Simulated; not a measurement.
# Structure relaxation of CdAg

All numbers below come from DFT PBE, scalar-relativistic, plane waves, PAW. Cutoff 420 eV, Γ-centred k mesh, Gaussian smearing, no spin polarisation in the final step.

This is the end of a relaxation of cell and atoms.

```xyz
2
Lattice="3.3863 0.0000 0.0000 0.0000 3.3863 0.0000 0.0000 0.0000 3.3863" Properties=species:S:1:pos:R:3 pbc="T T T"
Cd    1.6931    1.6931    1.6931
Ag    0.0000    0.0000    0.0000
```

The zero of energy is the elements' standard structures at the same level; no fitted shifts are applied.

**Question.** What space group does it have?

**Answer.** Pm-3m (No. 221). Conventional cell: a = 3.386 Å. Cd is coordinated by 8 Ag at 2.93 Å and 6 Cd at 3.39 Å; Ag has 8 Cd at 2.93 Å and 6 Ag at 3.39 Å.

**Question.** What is its formation energy per atom?

**Answer.** -0.06 eV/atom.

**Question.** Is it a metal?

**Answer.** Yes, bands cross the Fermi level on the 16×16×16 mesh.

The final run used a 16×16×16 mesh on its 2-atom cell and 0.10 eV smearing. For metals, differences of a few meV/atom aren't resolved.

Cost: 3 runs of about 0.28 core-minutes in all, on Intel Xeon 6975P-C (Granite Rapids) (shared hosts).